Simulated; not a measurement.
The system is InCo3N.

```
CELL_PARAMETERS angstrom
3.82710 0.00000 0.00000
0.00000 3.82710 0.00000
0.00000 0.00000 3.82710
ATOMIC_POSITIONS crystal
In 0.00000 0.00000 0.00000
Co 0.00000 0.50000 0.50000
Co 0.50000 0.00000 0.50000
Co 0.50000 0.50000 0.00000
N 0.50000 0.50000 0.50000
```

The cell comes from a database or a generator and needn't be the stable form of this composition.

Base run:

| Property | Result |
| --- | --- |
| Program | unnamed code |
| Functional | PBE |
| Potentials or basis | built-in PAW |
| Cutoff | 420 eV (not typed: the program's choice for these potentials) |
| k mesh | 7 × 7 × 7 |
| Occupations | fermi-dirac, width 0.05 eV |
| Spin | collinear spin, random start |
| Starting moments | [0.0, -1.77, -1.18, -1.26, 0.0] μB |

Its results: band gap on the k mesh none (metal or under the smearing width); pressure 3.4 GPa.

Task: After a change of settings the same cell gave: band gap on the k mesh none (metal or under the smearing width); pressure 0.5 GPa. Which change was it?
A. spin from collinear spin, random start to collinear spin, ferrimagnetic start; moments at the start from [0.0, -1.77, -1.18, -1.26, 0.0] to [0.0, 2.0, -1.0, 2.0, 0.0]
B. spin from collinear spin, random start to no spin polarisation
C. spin from collinear spin, random start to collinear spin, antiferromagnetic start; moments at the start from [0.0, -1.77, -1.18, -1.26, 0.0] to [0.0, 2.0, -2.0, 2.0, 0.0]
D. spin from collinear spin, random start to collinear spin, ferromagnetic start; moments at the start from [0.0, -1.77, -1.18, -1.26, 0.0] to [0.0, 2.0, 2.0, 2.0, 0.0]

Result: B.

Timing: 5 timed runs behind this (PBE single point; inputs of 5 atoms) took 1.6 to 80 s of wall time each (median 12 s), on 2 threads of Arm Neoverse V1. Launch command: `dft run input.yaml --threads 2 --pin off --max-ram 5632MiB --backend cpu --events-out ev --progress --plain --runs-dir out`. The hosts were shared, and the program was a development build.
